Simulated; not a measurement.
# LiCrS2: structure and electronic properties, part 3 of 4

Aim: for LiCrS2, relax cell and atoms, compute bands, density of states and charges and locate the band edges and the effective masses.

DFT r2SCAN, scalar-relativistic, plane waves, PAW. Earlier steps stand in the parts before.

## Step 5: Static run: bands, density of states and charges

Input file input.yaml:

```yaml
crystal:
  lattice:
    - [3.4961178575, 0.0, 0.0]
    - [-1.7480589288, 3.0277268792, 0.0]
    - [0.0, 0.0, 5.9912457356]
  atoms:
    - { symbol: Li, position: [0.0, 0.0, 0.5] }
    - { symbol: Cr, position: [0.0, 0.0, 0.0], spin: 3.05 }
    - { symbol: S, position: [0.3333333333, 0.6666666667, 0.2228592928] }
    - { symbol: S, position: [0.6666666667, 0.3333333333, 0.7771407072] }
basis:
  ecutwfc: 500
kpoints:
  mp_grid: { grid: [9, 9, 6] }
  band_path:
    path:
      - [[0.0, 0.0, 0.0], [0.5, 0.0, 0.0], [0.33333333, 0.33333333, 0.0], [0.0, 0.0, 0.0], [0.0, 0.0, 0.5], [0.5, 0.0, 0.5], [0.33333333, 0.33333333, 0.5], [0.0, 0.0, 0.5]]
      - [[0.5, 0.0, 0.5], [0.5, 0.0, 0.0]]
      - [[0.33333333, 0.33333333, 0.5], [0.33333333, 0.33333333, 0.0]]
    npoints: 14
hamiltonian:
  xc: r2scan
scf:
  occupations: { method: gaussian, width: 0.02 }
  n_extra_bands: 10
output:
  forces: true
  stress: true
  eigenvalues: true
  populations: true
  dos: { projected: true, de: 0.02, nscf_kmesh: { grid: [14, 14, 9] } }
  bader: true
magnetization:
  spin_polarized: true
checkpoint:
  read: start.run
  write: ck
  compress: false
  write_wavefunctions: false
  write_every: 100000
```

The run is started by

```sh
$ dft run input.yaml --threads 1 --pin off --max-ram 2560MiB --backend cpu --events-out ev --progress --plain --runs-dir out
```

Standard output:

```text
Warning: checkpoint.read: spin seed differs: saved 4e49dc6d0421…, current 8ead01700737…; the loaded state replaces the seed-built initial guess (but the starting_ns of a DFT+U solve that opens without the state's occupation matrices), so the run may converge into the producing seed's basin, or, where the symmetry group that follows from this deck's starting moments and starting_ns does not hold the saved magnetisation, lose that magnetisation at its first build. Where atoms have moved since the state was saved, this difference can also decide whether moments are moved with them. A self-consistent run of this deck without the state starts from its starting moments and, under a DFT+U term, its starting_ns
Warning: RAYON_NUM_THREADS=1 ignored (pool sized by the plan → 1); use --threads N
scf.n_extra_bands = 10 over 15 filled bands (N_el = 29.0): the run solves 25 bands
Engine: dft, x86_64-unknown-linux-gnu
Pseudopotentials: kind: paw
Pseudopotential: Li, paw, valence charge 3, recommended cutoff 500 eV (meta_gga), Li.paw
Pseudopotential: Cr, paw, valence charge 14, recommended cutoff 500 eV (meta_gga), Cr.paw
Pseudopotential: S, paw, valence charge 6, recommended cutoff 500 eV (meta_gga), S.paw
Functional definition: r2SCAN
  parameter k0 = 0.174
  parameter k1 = 0.065
  parameter a1 = 4.9479
  exchange = r2scan_x(k0 = k0, k1 = k1, a1 = a1)
  correlation = r2scan_c
Crystal: 4 atoms, lattice volume = 63.419 Å³
Basis set: ecut = 500 eV, 1629 PW (Γ), exchange–correlation on 108×108×180 points (64 copies of the dense FFT grid, shifted against one another)
Bands: 25, of which v1, the nominal top of the filled ones, is band 15 counted from 1 (14 counted from 0)
Symmetry: 12 space group operations
Space group: P-3m1 (ITA 164), of the structure as read, at distance tolerance 4.0e-5 Å
Magnetic group: BNS 164.85 (UNI 1315), of the structure as read, at distance tolerance 4.0e-5 Å
k-points: 62 of 486
Non-local potential: Li, projectors of the file, l = 0: 3, l = 1: 2, l = 2: 1
Non-local potential: Cr, projectors of the file, l = 0: 3, l = 1: 2, l = 2: 3, l = 3: 1
Non-local potential: S, projectors of the file, l = 0: 2, l = 1: 2, l = 2: 2
PAW form: soft (Blöchl's): semilocal exchange-correlation on the pseudo side does not see the compensation charge
PAW frozen core: Cr, regenerated for the run's functional (the file was generated under x = pbe(κ = 0.804, μ = 0.2195149727645171), c = pbe(β = 0.06672455060314922))
PAW frozen core: S, regenerated for the run's functional (the file was generated under x = pbe(κ = 0.804, μ = 0.2195149727645171), c = pbe(β = 0.06672455060314922))
PAW one-centre angular grid: Li, 302 points (default); XC on 327 of its mesh's 2665 points in the sphere
PAW one-centre angular grid: Cr, 590 points (default); XC on 160 Gauss nodes
PAW one-centre angular grid: S, 302 points (default); XC on 160 Gauss nodes
Initial density: read from a saved state, or passed on in memory by an earlier SCF of this step, an earlier step, the calling program or the single point that the run made first
Stability of the state it starts from, as read at its close in the collinear treatment: not read, because the mixer in use, unlike msr1, does not test its closes by its own steps (another_mixer); its run was given moments
Starting moments: Σ|m| = 3.05 μB on 1 of 4 sites; this step starts from the density that it was given
Initial wavefunctions: pseudopotential atomic-orbital guess
Functional: x = r2scan, c = r2scan; τ floored in thin density (d = 2e-4 eV/Å³)
iter 1 solved again at ethr=1.70e-7 eV; its pass at ethr=3.10e-3 eV (dr2=4.92e-5 eV) is discarded
SCF iter   1: F=—  HF=-5404.664116 eV  |F-HF|=—  |Δ(HF+E_count)|=         —  Δρ=3.64e-7 (↑2.28e-7 ↓3.64e-7)  dr2=1.05e-10  dr2_τ=4.90e-12  dr2_m=9.89e-12  M=3.000 μB ∫|m|=3.328 μB  β_m=1.20  ethr=1.70e-7  ⟨swp⟩=3.0  Hψ=23121  notcnv=0
eigensolver tolerance schedule: the retry pair's looser diagonalisation over-reported the residual by 470874.60 of it (diagonalisation noise at an unbounded share of the residual, at the tolerance the schedule requests for it); recorded, not acted on — ethr = c·dr2/N_el stays at c = 1.0e-1
preconditioner: auto → Resta (q_TF=auto, 2.395 Å⁻¹)  ε∞=4.0  [insulator: Δε(μ)=1.679 eV  Ē_g=11.700 eV  σ=0.020 eV  W_gap=1.00  n_scr=22 (ndim 8)  ℏωp=20.3 eV  f_vac=0.000  D(μ)=0.00/eV (n_scr^D=0)  ε∞_Penn≈4.0]
spin=Collinear: Resta preconditioning applied to the charge; magnetization (m = ρ↑ − ρ↓) channel mixes plain (no charge-response kernel on spin).
SCF iter   2: F=-5404.664116 eV  HF=-5404.664116 eV  |F-HF|=2.00e-11  |Δ(HF+E_count)|=   1.50e-8  Δρ=1.84e-7 (↑1.08e-7 ↓1.84e-7)  dr2=1.02e-11  dr2_τ=4.14e-12  dr2_m=9.35e-12  M=3.000 μB ∫|m|=3.328 μB  ethr=1.00e-12  ⟨swp⟩=5.1  Hψ=9941  notcnv=0
SCF 1 converged in 2 iterations: F = -5404.664116 eV  dr2 = 1.02e-11
this state was not tested for a lower state beside it, because the mixer in use, unlike msr1, does not test its closes by its own steps (another_mixer; see scf.mixing.algorithm and scf.lower_state_search)
NSCF: frozen V_eff on 129 k-points
NSCF: frozen V_eff on 184 k-points
SCF converged after 2 iterations
Magnetization: 3.0000 μB (16.0000 up, 13.0000 down)
Absolute magnetization: 3.3273 μB (∫|ρ↑−ρ↓|, with the PAW one-centre terms)
Spin contamination: 0.0579 ħ² per cell (⟨S²⟩ above its minimum at these occupations)
Per-site moments (μB) at R_I (Å): [(-0.0004941021824854782, 1.0781386663999748), (2.775914285925773, 0.9983055537995463), (-0.04645199013652848, 0.9983055537995463), (-0.04645199013652814, 0.9983055537995466)]
Free energy (F): -5404.664116 eV
Harris-Foulkes:  -5404.664116 eV  (|F-HF|=2.00e-11)
Internal energy: -5404.664116 eV  (E = F + TS)
E sigma→0 (E₀):  -5404.664116 eV
Fermi energy:    8.134518 eV
--- Per-component energies (eV) ---
  E_band       = -380.644569
  E_kinetic    = 578.611864
  E_local      = -2626.544769  (includes V_loc(G=0)·N_el)
  E_nonlocal   = 105.242199
  E_hartree    = 1109.983650
  E_xc         = -332.206953
  E_vxc        = -404.300973  (∫ρ·V_xc dr)
  E_paw        = -2445.925112  (= ΣΔE_a)
  E_vpaw       = -275.745763  (= ΣTr[D̂ρ^β])
  E_aug_tail   = 0.000124  (compensation charges beyond the density's cutoff)
  E_vtau       = 22.125466  (kinetic-family band-sum trace: ∫τ·v_τ [+ j·A + Jᵃ·Aᵃ] dr)
  E_ewald      = -1793.333257
  E_core_change = -0.491861  (= ΣΔE_core)
  E_smearing   = -0.000000  (= −TS)
  E_closure    = 0.000000  (closes the sum)
  Σ components = -5404.664116   (vs F -5404.664116, Δ=0.00e0)
--- Forces (eV/Å), atoms counted from 1 ---
  atom   1  Li     0.00000000     0.00000000     0.00000000
  atom   2  Cr    -0.00000000     0.00000000     0.00000000
  atom   3  S     -0.00000000     0.00000000     0.00178427
  atom   4  S      0.00000000    -0.00000000    -0.00178427
  max |Σ_I F_I| component: 2.31e-18 eV/Å
--- Stress (GPa, compression-positive) ---
        0.023595      -0.000000      -0.000000
        0.000000       0.023595       0.000000
       -0.000000      -0.000000       0.016807
  P = ⅓ Tr σ = 0.0213 GPa (0.213 kbar)
--- Band table (eV; the first three rows and the last of 124) ---
  k-point 0 ↑: bands = ["-68.1418", "-39.4582", "-38.3353", "-38.3112", "-38.3112", "-6.7940", "-5.2198", "1.8106", "4.1496", "4.1496", "5.8621", "5.8621", "6.1766", "6.8515", "7.1946", "7.1946", "10.0774", "10.0774", "13.1603", "13.6354", "16.1122", "16.1122", "17.0825", "18.8410", "18.8410"]
  k-point 1 ↑: bands = ["-68.1418", "-39.4582", "-38.3352", "-38.3112", "-38.3112", "-6.7559", "-5.2922", "2.0001", "4.1536", "4.1536", "5.8588", "5.8588", "5.9340", "6.7955", "7.1787", "7.1787", "10.1118", "10.1118", "13.1744", "14.0393", "16.1255", "16.1255", "16.6894", "18.0347", "18.0347"]
  k-point 2 ↑: bands = ["-68.1418", "-39.4583", "-38.3351", "-38.3112", "-38.3112", "-6.6684", "-5.4459", "2.4554", "4.1616", "4.1616", "5.3433", "5.8521", "5.8521", "6.7351", "7.1474", "7.1474", "10.1814", "10.1814", "13.4295", "14.5266", "16.1901", "16.1901", "16.3030", "17.2711", "17.2711"]
  k-point 61 ↓: bands = ["-64.3638", "-39.4562", "-34.5464", "-34.4977", "-34.4977", "-4.9628", "-4.9628", "2.9912", "2.9912", "3.0492", "4.2409", "5.3062", "5.3062", "10.2050", "10.6282", "10.6282", "11.1362", "11.1362", "14.2030", "14.2030", "15.9664", "16.2527", "17.9558", "18.6954", "18.6954"]
--- Löwdin populations: 4 sites ---
  site symbol       q [e]    m [muB]
     0     Li      2.3481     0.0062
     1     Cr     13.1920     3.0844
     2      S      6.6312    -0.0658
     3      S      6.6312    -0.0658
  spilling = 0.006811 (of n_electrons = 29.000000)
--- Bader charges: 4 sites ---
  site symbol  charge [e]  shift [e]    m [muB]
     0     Li      0.8989     0.0006    -0.0003
     1     Cr      1.4093     0.0017     2.9710
     2      S     -1.1541     0.0006     0.0146
     3      S     -1.1541     0.0006     0.0146
  estimated error of the sums over rays = 2.4e-4 e
```

It took 77 s on 1 thread of Intel Xeon Platinum 8559C (Emerald Rapids), shared host; peak memory 0.78 GiB.

start.run is the saved state of the run that this one goes on from.

Per atom:

| atom | moment in the atom's sphere (μB) | Löwdin electrons | Bader charge (e) | Bader volume (Å³) |
| --- | --- | --- | --- | --- |
| Li1 | 0.00 | 2.35 | +0.90 | 3.6 |
| Cr2 | 2.78 | 13.19 | +1.41 | 9.5 |
| S3 | -0.05 | 6.63 | -1.15 | 25.2 |
| S4 | -0.05 | 6.63 | -1.15 | 25.2 |

The Löwdin counts miss 0.20 of the 29 electrons, which the atomic orbitals do not span, so they are no charges.

From bands.tsv, the levels nearest the gap at the path's corners, in eV from the valence-band top:

```tsv
point	band 13 dn	band 14 up	band 15 up	band 16 up	band 17 up	band 14 dn	band 18 up	band 15 dn
Γ	-0.15	-0.45	-0.11	-0.11	2.77	2.42	2.77	2.42
M	-1.92	-1.25	-1.01	-0.78	2.50	1.94	2.81	3.35
K	-2.62	-1.33	-0.53	-0.53	1.77	2.90	1.77	3.19
Γ	-0.15	-0.45	-0.11	-0.11	2.77	2.42	2.77	2.42
A	-0.21	-0.59	-0.17	-0.17	2.91	2.40	2.91	2.40
L	-1.63	-1.56	-1.01	-0.82	2.36	1.68	2.79	3.21
H	-2.00	-1.33	-0.79	-0.79	2.48	2.90	2.48	3.33
A	-0.21	-0.59	-0.17	-0.17	2.91	2.40	2.91	2.40
L	-1.63	-1.56	-1.01	-0.82	2.36	1.68	2.79	3.21
M	-1.92	-1.25	-1.01	-0.78	2.50	1.94	2.81	3.35
H	-2.00	-1.33	-0.79	-0.79	2.48	2.90	2.48	3.33
K	-2.62	-1.33	-0.53	-0.53	1.77	2.90	1.77	3.19
```

Highest filled and lowest empty level along the path:

```
distance (1/Å)  highest filled (eV)  lowest empty (eV)
          0.00                -0.11               2.42
          0.30                -0.13               2.19
          0.59                -0.46               2.15
          0.89                -0.72               1.96
          1.12                -0.75               2.01
          1.29                -0.56               2.13
          1.47                -0.45               1.74
          1.64                -0.53               1.77
          1.98                -0.20               1.63
          2.32                -0.02               2.14
          2.66                -0.10               2.49
          2.91                -0.11               2.42
          3.06                -0.13               2.41
          3.21                -0.16               2.41
          3.36                -0.17               2.40
          3.66                 0.00               2.17
          3.95                -0.28               1.94
          4.25                -0.71               1.75
          4.48                -0.82               1.75
          4.65                -0.79               2.14
          4.82                -0.77               2.21
          5.00                -0.79               2.48
          5.34                -0.65               1.98
          5.68                -0.15               2.04
          6.02                -0.04               2.48
          6.23                -0.82               1.69
          6.38                -0.81               1.77
          6.53                -0.79               1.88
          6.68                -0.78               1.93
          6.79                -0.77               2.44
          6.94                -0.68               2.17
          7.09                -0.58               1.88
          7.24                -0.53               1.77
```

States per cell in windows of 1 eV, from dos.tsv and pdos.tsv (zero at the valence-band top):

| from | to | total | Cr 3d | S 3p |
| --- | --- | --- | --- | --- |
| -5 | -4 | 2.74 | 0.38 | 2.10 |
| -4 | -3 | 2.45 | 0.64 | 1.67 |
| -3 | -2 | 3.86 | 1.05 | 2.67 |
| -2 | -1 | 2.97 | 1.10 | 1.75 |
| -1 | 0 | 2.47 | 1.23 | 1.16 |
| 0 | 1 | 0.02 | 0.01 | 0.01 |
| 1 | 2 | 0.39 | 0.25 | 0.09 |
| 2 | 3 | 2.85 | 1.86 | 0.73 |
| 3 | 4 | 3.00 | 2.36 | 0.40 |
| 4 | 5 | 0.75 | 0.51 | 0.17 |
| 5 | 6 | 0.25 | 0.00 | 0.02 |
| 6 | 7 | 1.47 | 0.03 | 0.07 |

A further 14 or so states lie below the table's range.

(Part 3 of 4 ends here.)
